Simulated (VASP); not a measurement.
# Si (R-3m) in VASP: notebook

The runs below take Si through single point, with LDA.

All numbers are computed with VASP 6.6.1; they aren't measurements. Logs are shortened: lines on timing, memory, paths and dates and some standing lists are left out, and cuts for length are marked.

## Step 1: The cell of the first run

Symmetry: R-3m, No. 166, trigonal system. Conventional cell: a = 2.145 Å, b = 2.145 Å, c = 10.508 Å, α = 90.00°, β = 90.00°, γ = 120.00°. Within 2.8 Å of Si (site symmetry -3m) lie 6 Si at 2.14 Å.

## Step 2: Single point, LDA

The input, INCAR:

```
PREC = Accurate
ENCUT = 520
EDIFF = 1E-7
ISMEAR = 0
SIGMA = 0.15
LREAL = F
LASPH = T
NELM = 100
ALGO = Normal
ISIF = 2
LWAVE = F
LCHARG = T
LELF = T
LVHAR = T
NBANDS = 8
```

The input, KPOINTS:

```
regular mesh
0
Gamma
  24 24 24
```

The input, POSCAR:

```
Si
1.0
    1.0110848036      2.5277120090      2.5277120090
    2.5277120090      1.0110848036      2.5277120090
    2.5277120090      2.5277120090      1.0110848036
Si
1
Direct
    0.0000000000      0.0000000000      0.0000000000
```

Potentials or basis: VASP PAW LDA potentials, release 64 (Si).

Started as:

```console
cat potpaw_LDA.64/Si/POTCAR > POTCAR
mpirun -np 1 vasp_std > vasp.out
```

OUTCAR:

```text
PREC = Accurate
   ENCUT = 520
   EDIFF = 1E-7
   ISMEAR = 0
   LREAL = F
   LASPH = T
   NELM = 100
   ISIF = 2

 ion  position               nearest neighbor table
   1  0.000  0.000  0.000-

  LATTYP: Found a trigonal (rhomboedric) cell.
 ALAT       =     3.7149627833
 COS(alpha) =     0.8333333333

  Lattice vectors:

 A1 = (   1.0110848036,   2.5277120090,   2.5277120090)
 A2 = (   2.5277120090,   1.0110848036,   2.5277120090)
 A3 = (   2.5277120090,   2.5277120090,   1.0110848036)

Analysis of symmetry for initial positions (statically):
=====================================================================
 Subroutine PRICEL returns:
 Original cell was already a primitive cell.

 Routine SETGRP: Setting up the symmetry group for a
 trigonal (rhombohedral) supercell.

 Subroutine GETGRP returns: Found 12 space group operations
 (whereof 12 operations were pure point group operations)
 out of a pool of 12 trial point group operations.

The static configuration has the point symmetry D_3d.

Analysis of symmetry for dynamics (positions and initial velocities):
=====================================================================
 Subroutine PRICEL returns:
 Original cell was already a primitive cell.

 Routine SETGRP: Setting up the symmetry group for a
 trigonal (rhombohedral) supercell.

 Subroutine GETGRP returns: Found 12 space group operations
 (whereof 12 operations were pure point group operations)
 out of a pool of 12 trial point group operations.

The dynamic configuration has the point symmetry D_3d.

 Subroutine INISYM returns: Found 12 space group operations
 (whereof 12 operations are pure point group operations),
 and found     1 'primitive' translations

----------------------------------------------------------------------------------------

                                     Primitive cell

  volume of cell :      13.9539

  direct lattice vectors                    reciprocal lattice vectors
     1.011084804  2.527712009  2.527712009    -0.384625392  0.274732423  0.274732423
     2.527712009  1.011084804  2.527712009     0.274732423 -0.384625392  0.274732423
     2.527712009  2.527712009  1.011084804     0.274732423  0.274732423 -0.384625392

  length of vectors
     3.714962783  3.714962783  3.714962783     0.546710619  0.546710619  0.546710619

  position of ions in fractional coordinates (direct lattice)
     0.000000000  0.000000000  0.000000000

  ion indices of the primitive-cell ions
   primitive index   ion index
                 1           1

----------------------------------------------------------------------------------------

 KPOINTS: regular mesh

Automatic generation of k-mesh.
 Grid dimensions read from file:
 generate k-points for:   24   24   24

 Generating k-lattice:

  Cartesian coordinates                     Fractional coordinates (reciprocal lattice)
    -0.016026058  0.011447184  0.011447184     0.041666667  0.000000000  0.000000000
     0.011447184 -0.016026058  0.011447184     0.000000000  0.041666667  0.000000000
     0.011447184  0.011447184 -0.016026058     0.000000000  0.000000000  0.041666667

  Length of vectors
     0.022779609  0.022779609  0.022779609

  Shift w.r.t. Gamma in fractional coordinates (k-lattice)
     0.000000000  0.000000000  0.000000000

 Subroutine IBZKPT returns following result:
 ===========================================

 Found   1313 irreducible k-points:

 Following reciprocal coordinates:
            Coordinates               Weight
  0.000000  0.000000  0.000000      1.000000
  0.041667  0.000000  0.000000      6.000000
  0.083333 -0.000000 -0.000000      6.000000
  0.125000  0.000000 -0.000000      6.000000
  0.166667  0.000000  0.000000      6.000000
  0.208333 -0.000000 -0.000000      6.000000
[... 16 lines left out ...]
  0.416667  0.041667 -0.000000     12.000000
  0.458333  0.041667 -0.000000     12.000000
 [... further k-points ...]
   k-points           NKPTS =   1313   k-points in BZ     NKDIM =   1313   number of bands    NBANDS=      8
   number of dos      NEDOS =    301   number of ions     NIONS =      1
   total plane-waves  NPLWV =  21952
   dimension x,y,z NGX =    28 NGY =   28 NGZ =   28
   dimension x,y,z NGXF=    56 NGYF=   56 NGZF=   56
   ions per type =               1
   NGX,Y,Z   is equivalent  to a cutoff of  12.53, 12.53, 12.53 a.u.
   NGXF,Y,Z  is equivalent  to a cutoff of  25.06, 25.06, 25.06 a.u.
 SYSTEM =  unknown system
   PREC   = accura    normal or accurate (medium, high low for compatibility)
   ISTART =      0    job   : 0-new  1-cont  2-samecut
   ICHARG =      2    charge: 1-file 2-atom 10-const
   ISPIN  =      1    spin polarized calculation?
   LNONCOLLINEAR =      F non collinear calculations
   LSORBIT =      F    spin-orbit coupling
   LASPH  =      T    aspherical Exc in radial PAW
   ENCUT  =  520.0 eV  38.22 Ry    6.18 a.u.   6.91  6.91  6.91*2*pi/ulx,y,z
   NELM   =    100;   NELMIN=  2; NELMDL= -5     # of ELM steps
   EDIFF  = 0.1E-06   stopping-criterion for ELM
   LREAL  =      F    real-space projection
   EDIFFG = 0.1E-05   stopping-criterion for IOM
   NSW    =      0    number of steps for IOM
   IBRION =     -1    ionic relax: 0-MD 1-quasi-New 2-CG
   NFREE  =      0    steps in history (QN), initial steepest desc. (CG)
   ISIF   =      2    stress and relaxation
   ISYM   =      2    0-nonsym 1-usesym 2-fastsym
   POTIM  = 0.5000    time-step for ionic-motion
   TEBEG  =    0.0;   TEEND  =   0.0 temperature during run
   PSTRESS=    0.0 pullay stress
   NELECT =       4.0000    total number of electrons
   NUPDOWN=      -1.0000    fix difference up-down
   EMIN   =  10.00;   EMAX   =-10.00  energy-range for DOS
   EFERMI =   0.00;   METHOD = LEGACY
   ISMEAR =     0;   SIGMA  =   0.15  broadening in eV -4-tet -1-fermi 0-gaus
   EFERMI_NEDOS =   21; number of points for ismear=-14 and -15
   IALGO  =     38    algorithm
   IMIX   =      4    mixing-type and parameters
     AMIX     =   0.40;   BMIX     =  1.00
     AMIX_MAG =   1.60;   BMIX_MAG =  1.00
  volume/ion in A,a.u.               =      13.95        94.17
  Fermi-wavevector in a.u.,A,eV,Ry     =   1.079434  2.039834 15.853198  1.165177
  Thomas-Fermi vector in A             =   2.215399
   LORBIT       =      0    0 simple, 1 ext, 2 COOP (PROOUT), +10 PAW based schemes
   GGA     = CA    functional components
   LHFCALC =     F    Hartree Fock is set to
   AEXX    =    0.0000 exact exchange contribution
   IVDW    =     0    specifies the selected vdW correction
   LEPSILON=     F    determine dielectric tensor
   LRPA    =     F    only Hartree local field effects (RPA)
 non-spin polarized calculation
 Gauss-broadening in eV      SIGMA  =   0.15
  energy-cutoff  :      520.00
  volume of cell :       13.95
 maximum number of plane-waves:       392
   NGX = 13   NGY = 13   NGZ = 13

 number of electron       4.0000000 magnetization

 Free energy of the ion-electron system (eV)
  ---------------------------------------------------
  ext. energy  EPLUGINS =         0.00000000
  ---------------------------------------------------
  free energy    TOTEN  =        -4.24145767 eV

  energy without entropy =       -4.23763866  energy(sigma->0) =       -4.23954817

 E-fermi :   9.9240     XC(G=0): -10.9327

 val. band max:        9.9209255199   @ k =   0.5000   0.3750   0.0417
 cond. band min:       9.9247561681   @ k =  -0.3333   0.5000   0.2083
 fundamental gap:      0.0038306481
 Fermi energy:         9.9240045348

 k-point     1 :       0.0000    0.0000    0.0000
  band No.  band energies     occupation
      1      -6.1400      2.00000
      2       6.1987      2.00000
      3      10.6067      0.00000
      4      27.8945      0.00000
      5      27.8945      0.00000
      6      33.4202      0.00000
      7      33.4202      0.00000
      8      34.4833      0.00000

 k-point     2 :       0.0417    0.0000    0.0000
  band No.  band energies     occupation
      1      -6.0672      2.00000
      2       6.2488      2.00000
      3      10.6968      0.00000
      4      26.9835      0.00000
      5      27.6915      0.00000
      6      32.7556      0.00000
      7      33.7360      0.00000
      8      35.2829      0.00000

 k-point     3 :       0.0833   -0.0000   -0.0000
  band No.  band energies     occupation
      1      -5.8492      2.00000
      2       6.4004      2.00000
      3      10.9647      0.00000
      4      25.0125      0.00000
      5      27.1891      0.00000
      6      31.7708      0.00000
      7      34.5754      0.00000
      8      35.3630      0.00000

 k-point     4 :       0.1250    0.0000   -0.0000
  band No.  band energies     occupation
      1      -5.4871      2.00000
      2       6.6571      2.00000
      3      11.4023      0.00000
      4      22.7442      0.00000
      5      26.5616      0.00000
      6      30.7385      0.00000
      7      33.0982      0.00000
      8      35.7372      0.00000

 k-point     5 :       0.1667    0.0000    0.0000
  band No.  band energies     occupation
      1      -4.9828      2.00000
      2       7.0240      2.00000
      3      11.9942      0.00000
      4      20.4427      0.00000
      5      25.9186      0.00000
      6      29.6220      0.00000
      7      30.8397      0.00000
      8      35.1215      0.00000
[... 177 lines left out ...]
 k-point    22 :       0.3750    0.0417    0.0000
  band No.  band energies     occupation
      1      -0.9820      2.00000
      2       9.8158      1.69230
      3      10.6053      0.00000
      4      17.2068      0.00000
      5      20.7665      0.00000
      6      22.9903      0.00000
      7      27.0460      0.00000
      8      30.4707      0.00000

 k-point    23 :       0.4167    0.0417   -0.0000
  band No.  band energies     occupation
      1       0.2069      2.00000
      2       8.5503      2.00000
      3      11.1197      0.00000
      4      18.2982      0.00000
      5      18.9607      0.00000
      6      22.8045      0.00000
      7      26.1929      0.00000
      8      30.0368      0.00000

 k-point    24 :       0.4583    0.0417   -0.0000
  band No.  band energies     occupation
      1       1.4421      2.00000
      2       6.9124      2.00000
      3      12.2956      0.00000
      4      17.1532      0.00000
      5      19.3426      0.00000
      6      22.9214      0.00000
      7      25.1998      0.00000
      8      29.7511      0.00000

 [... further k-points ...]
[... 5 lines left out ...]
  --------------------------------------------------------------------------------------
  -------------------------------------------------------------------------------------
  Total        5.0866029      5.0866029      5.0866029     -2.7339784     -2.7339784     -2.7339784
  in kB      584.0390731    584.0390731    584.0390731   -313.9128888   -313.9128888   -313.9128888
  external PRESSURE =     584.0390731 kB  Pullay stress =       0.0000000 kB

 VOLUME and BASIS-vectors are now :
 -----------------------------------------------------------------------------
  energy-cutoff  :      520.00
  volume of cell :       13.95
      direct lattice vectors                 reciprocal lattice vectors
     1.011084804  2.527712009  2.527712009    -0.384625392  0.274732423  0.274732423
     2.527712009  1.011084804  2.527712009     0.274732423 -0.384625392  0.274732423
     2.527712009  2.527712009  1.011084804     0.274732423  0.274732423 -0.384625392

 POSITION                                       TOTAL-FORCE (eV/Angst)
 -----------------------------------------------------------------------------------
      0.00000      0.00000      0.00000         0.000000     -0.000000     -0.000000
 -----------------------------------------------------------------------------------
    total drift:                                0.000000      0.000000      0.000000

  FREE ENERGIE OF THE ION-ELECTRON SYSTEM (eV)
  ---------------------------------------------------
  free  energy   TOTEN  =        -4.2414576744 eV

  energy  without entropy=       -4.2376386608  energy(sigma->0) =       -4.23954817
```

It took 1.8 min on 1 thread of Intel Xeon 6975P-C (Granite Rapids), shared host; peak memory 0.24 GiB.

What came out:

| Item | Value |
| --- | --- |
| Free energy | -4.2415 eV |
| Pressure | 58.4 GPa |
| Band gap on the k mesh | zero (band 2 reaches 11.23 eV, above the bottom of band 3 at 8.67 eV) |

Stress tensor (GPa, compression positive):
```
 58.40 -31.39 -31.39
-31.39  58.40 -31.39
-31.39 -31.39  58.40
```

Levels at points of the mesh, in eV from the Fermi level:
| k point | band 1 | band 2 | band 3 | band 4 | band 5 | band 6 |
| --- | --- | --- | --- | --- | --- | --- |
| (0.00, 0.00, 0.00) | -16.06 | -3.73 | 0.68 | 17.97 | 17.97 | 23.50 |
| (0.50, 0.00, 0.00) | -7.29 | -4.53 | 4.50 | 4.72 | 10.48 | 13.31 |
| (0.50, 0.50, 0.00) | -7.08 | -4.12 | 2.76 | 3.21 | 11.94 | 12.91 |
| (0.50, 0.50, 0.50) | -15.39 | -7.81 | 10.67 | 13.17 | 17.90 | 17.90 |

## Step 3: Single point, LDA

The input, INCAR:

```
ALGO = Normal
EDIFF = 1E-6
ENCUT = 520
ISIF = 2
ISMEAR = 0
LASPH = True
LCHARG = False
LREAL = False
LWAVE = False
NBANDS = 8
NELM = 100
PREC = Accurate
SIGMA = 0.15
```

The input, KPOINTS:

```
k-points
0
Gamma
  24 24 24
```

The input, POSCAR:

```
Si
1.0
   -0.4141040360      1.7278133915      1.7278133915
    1.7278133915     -0.4141040360      1.7278133915
    1.7278133915      1.7278133915     -0.4141040360
Si
1
Direct
    0.0000000000      0.0000000000      0.0000000000
```

Potentials or basis: VASP PAW LDA potentials, release 64 (Si).

Started as:

```console
cat potpaw_LDA.64/Si/POTCAR > POTCAR
mpirun -np 1 vasp_std > vasp.out
```

Run time: 28 s. Hardware: 1 thread of Intel Xeon 6975P-C (Granite Rapids), shared host; peak memory 0.21 GiB.

It converged, with:

* Free energy: -5.5261 eV
* Pressure: 6.0 GPa
* Band gap on the k mesh: zero (band 2 reaches 19.14 eV, above the bottom of band 3 at 7.72 eV)

Stress tensor (GPa, compression positive):
```
 6.00 -2.26 -2.26
-2.26  6.00 -2.26
-2.26 -2.26  6.00
```

Levels at points of the mesh, in eV from the Fermi level:
```
           k point  band 1  band 2  band 3  band 4  band 5  band 6  band 7
(0.00, 0.00, 0.00)  -14.64    8.73    8.73    8.91    8.91   10.85   16.53
(0.50, 0.00, 0.00)   -8.86   -7.49    9.49   10.14   11.07   14.45   18.38
(0.50, 0.50, 0.00)   -5.08   -4.03   -0.48    2.29    9.65   11.25   21.10
(0.50, 0.50, 0.50)   -4.33   -2.05    3.90    3.90    7.50    7.50    9.00
```
